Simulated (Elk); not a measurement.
Set up this calculation in Elk 11.2.3 (patched build), as the native input.

```yaml
Task: band structure
Functional: TB-mBJ
Potentials_or_basis: APW+lo
rgkmax: 8
k_mesh: 8 × 8 × 8
Occupations: fermi-dirac, width 0.05 eV
Spin: no spin polarisation
Band_path: G-X-W-K-G-L-U-W-L-K
tasks: "[0, 21]"
Muffin-tin_radii: As 2.22, In 2.4 bohr
gmaxvr: 14
lmaxapw: 9
lmaxo: 8
nrmtscf: 1.5
nempty: 8
epsengy: 1e-05
maxscl: 120
mixtype: 1
beta0: 0.15
metagga: yes
```

InAs:

```
CELL_PARAMETERS angstrom
0.00000 3.01800 3.01800
3.01800 0.00000 3.01800
3.01800 3.01800 0.00000
ATOMIC_POSITIONS crystal
In 0.00000 0.00000 0.00000
As 0.75000 0.75000 0.75000
```

These files were run (other wordings do the same):

elk.in

```
tasks
  0
  21

xctype
  100 208 12

rgkmax
  8.0

gmaxvr
  14.0

lmaxapw
  9

lmaxo
  8

nrmtscf
  1.5

nempty
  8

epsengy
  1e-05

maxscl
  120

stype
  3

swidth
  0.001837466

mixtype
  1

beta0
  0.15

metagga
  .true.

plot1d
  10 80
  0.0 0.0 0.0
  0.5 0.0 0.5
  0.5 0.25 0.75
  0.375 0.375 0.75
  0.0 0.0 0.0
  0.5 0.5 0.5
  0.625 0.25 0.625
  0.5 0.25 0.75
  0.5 0.5 0.5
  0.375 0.375 0.75

sppath
  './'

avec
  0.00000000000 5.70319344412 5.70319344412
  5.70319344412 0.00000000000 5.70319344412
  5.70319344412 5.70319344412 0.00000000000

atoms
  2
  'In.in'
  1
  0.0000000000 0.0000000000 0.0000000000   0.000 0.000 0.000
  'As.in'
  1
  0.7500000000 0.7500000000 0.7500000000   0.000 0.000 0.000

ngridk
  8 8 8
```

In.in

```
 'In'                                       : spsymb
 'indium'                                   : spname
  -49.0000                                  : spzn
   209300.4102                              : spmass
  0.285714E-06    2.4000    54.7600    600    : rminsp, rmt, rmaxsp, nrmt
  16                                        : nstsp
   1   0   1   2.00000  T                   : nsp, lsp, ksp, occsp, spcore
   2   0   1   2.00000  T
   2   1   1   2.00000  T
   2   1   2   4.00000  T
   3   0   1   2.00000  T
   3   1   1   2.00000  T
   3   1   2   4.00000  T
   3   2   2   4.00000  T
   3   2   3   6.00000  T
   4   0   1   2.00000  T
   4   1   1   2.00000  F
   4   1   2   4.00000  F
   4   2   2   4.00000  F
   4   2   3   6.00000  F
   5   0   1   2.00000  F
   5   1   1   1.00000  F
   1                                        : apword
    0.1500   0  F                           : apwe0, apwdm, apwve
   0                                        : nlx
   5                                        : nlorb
   0   2                                    : lorbl, lorbord
    0.1500   0  F                           : lorbe0, lorbdm, lorbve
    0.1500   1  F
   1   2                                    : lorbl, lorbord
    0.1500   0  F                           : lorbe0, lorbdm, lorbve
    0.1500   1  F
   2   2                                    : lorbl, lorbord
    0.1500   0  F                           : lorbe0, lorbdm, lorbve
    0.1500   1  F
   1   2                                    : lorbl, lorbord
    0.1500   0  F                           : lorbe0, lorbdm, lorbve
   -2.7840   0  T
   2   2                                    : lorbl, lorbord
    0.1500   0  F                           : lorbe0, lorbdm, lorbve
   -0.6687   0  T
```

As.in

```
 'As'                                       : spsymb
 'arsenic'                                  : spname
  -33.0000                                  : spzn
   136573.7220                              : spmass
  0.348155E-06    2.2200    44.7786    500    : rminsp, rmt, rmaxsp, nrmt
  12                                        : nstsp
   1   0   1   2.00000  T                   : nsp, lsp, ksp, occsp, spcore
   2   0   1   2.00000  T
   2   1   1   2.00000  T
   2   1   2   4.00000  T
   3   0   1   2.00000  T
   3   1   1   2.00000  T
   3   1   2   4.00000  T
   3   2   2   4.00000  F
   3   2   3   6.00000  F
   4   0   1   2.00000  F
   4   1   1   1.00000  F
   4   1   2   2.00000  F
   1                                        : apword
    0.1500   0  F                           : apwe0, apwdm, apwve
   0                                        : nlx
   5                                        : nlorb
   0   2                                    : lorbl, lorbord
    0.1500   0  F                           : lorbe0, lorbdm, lorbve
    0.1500   1  F
   1   2                                    : lorbl, lorbord
    0.1500   0  F                           : lorbe0, lorbdm, lorbve
    0.1500   1  F
   2   2                                    : lorbl, lorbord
    0.1500   0  F                           : lorbe0, lorbdm, lorbve
    0.1500   1  F
   2   2                                    : lorbl, lorbord
    0.1500   0  F                           : lorbe0, lorbdm, lorbve
   -1.4917   0  T
   0   2                                    : lorbl, lorbord
    0.1500   0  F                           : lorbe0, lorbdm, lorbve
   -0.5401   0  T
```

Potentials or basis: APW+lo.

The run is started by

```console
$ OMP_NUM_THREADS=4 elk
```

Results of the run:

```
Band gap on the k mesh  : 0.80 eV, direct
Band gap along the path : 0.80 eV, direct
```

Caveat: this is a model potential without an energy functional, so only levels have meaning; spin-orbit coupling is left out, which moves the levels of the heavy elements; some core charge leaks from the spheres.

Wall time 3.5 min on 4 threads of Intel(R) Xeon(R) Processor @ 2.50GHz (Skylake/Cascade Lake) (shared host), peak memory 0.3 GiB.
